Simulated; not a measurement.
## CuI: how strain makes field gradients

```xyz
4
Lattice="4.3100 0.0000 0.0000 -2.1550 3.7326 0.0000 0.0000 0.0000 7.0900" Properties=species:S:1:pos:R:3 pbc="T T T"
Cu    0.0000    2.4884    0.0000
Cu    2.1550    1.2442    3.5450
I     0.0000    2.4884    2.7296
I     2.1550    1.2442    6.2747
```

Atom numbers follow the list: Cu1, Cu2, I3, I4.

The geometry is COD entry 9008867, unchecked; take it as a test cell.

Method: DFT, LDA, all-electron PAW with datasets made for the crystal, scalar-relativistic.

Settings: a Γ-centred 10×10×5 k mesh, Fermi–Dirac smearing of 0.05 eV, cutoff 220 eV (chosen by the program for this cell), no spin polarisation.

The strain is applied along the Cartesian axes of the cell as listed (the other components stay zero). Fractional coordinates are held (clamped ions).

The columns are Cartesian components of the electric field gradient at the nuclei, in 10²¹ V/m².

Spin–orbit coupling is left out, which moves gradients at and beside heavy atoms by some per cent and at worst by a factor of two.

Only quantities that a quadratic follows smoothly over the whole series are listed; rougher ones are left out.

```tsv
εzz	Vzz at Cu1	Vzz at I3
-0.0200	0.31	-3.47
-0.0100	0.53	-3.19
0.0000	0.73	-2.95
0.0200	1.12	-2.55
```

(1) Fit the series and give the gradient–strain slopes.

(2) One run, at εzz = 0.0100, is withheld. Predict its row.

Answers

(1) Least-squares fits y = p0 + p1 x + p2 x² to the rows give Vzz at Cu1: p1 = 20.2, p2 = -43; Vzz at I3: p1 = 23, p2 = -150. The slopes p1 are in 10²¹ V/m² per unit strain, for clamped ions.

(2) The fits give 0.93, -2.73; the run gave 0.93, -2.74.

Cost: 5 timed runs behind this (inputs of 4 atoms) took 21 to 74 s of wall time each (median 27 s), on one thread of Arm Neoverse V2. Launch command: `dft run input.yaml --threads 1 --pin off --max-ram 4096MiB --backend cpu --events-out ev --progress --plain --runs-dir out`. The hosts were shared, and the program was a development build.
